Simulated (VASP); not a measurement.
The system is MnSe.

```
CELL_PARAMETERS angstrom
0.00000 2.91000 2.91000
2.91000 0.00000 2.91000
2.91000 2.91000 0.00000
ATOMIC_POSITIONS crystal
Se 0.75000 0.75000 0.75000
Mn 0.00000 0.00000 0.00000
```

| Quantity | Value |
| --- | --- |
| Program | VASP 6.6.1 |
| Task | single point |
| Functional | PBEsol |
| Potentials or basis | VASP PAW PBE potentials, release 64 (Se, Mn_pv) |
| Cutoff | 520 eV |
| k mesh | 8 × 8 × 8 |
| Occupations | fermi-dirac, width 0.05 eV |
| Spin | collinear spin, ferromagnetic start |
| Starting moments | [0.0, 4.0] μB |

On this cell: pressure -0.2 GPa; largest force zero by symmetry; net moment 4.87 μB per cell; site moments Se +0.08; Mn +4.29 μB; band gap on the k mesh none (metal or under the smearing width).

The same run follows on a disturbed copy (atoms moved at random, drawn with an rms of 0.05 Å):

```
CELL_PARAMETERS angstrom
0.00000 2.91000 2.91000
2.91000 0.00000 2.91000
2.91000 2.91000 0.00000
ATOMIC_POSITIONS crystal
Se 0.74046 0.76411 0.75328
Mn 0.98277 0.00222 0.01638
```

Problem. What changes?

Solution. The energy (extrapolated to zero smearing) moves by +4.6 meV/atom; pressure -0.1 GPa; largest force 0.314 eV/Å; net moment 4.87 μB per cell; site moments Se +0.08; Mn +4.29 μB; band gap on the k mesh none (metal or under the smearing width).

Forces in eV/Å, atoms in the order of the input:
```
Se   0.036  0.087 -0.300
Mn  -0.036 -0.087  0.300
```

Stress tensor (GPa, compression positive):
```
-0.06  1.25 -0.36
 1.25 -0.07 -0.13
-0.36 -0.13 -0.17
```

Caveats: the PAW data sets were made with another functional, which shifts forces and pressure a little; a cell with one magnetic atom can't hold antiferromagnetic order, which such compounds often take; semilocal functionals often make such compounds metallic where correlation or magnetic order opens a gap, which also shifts bond lengths.

Cost: of two timed runs behind this (PBEsol single point; inputs of 2 atoms), the shorter took 35 s of wall time and the longer 4.9 min, on one MPI rank of AMD EPYC 9R45 (Zen 5). Launch command: `mpirun -np 1 vasp_std > vasp.out`. The hosts were shared, so the times are rough.
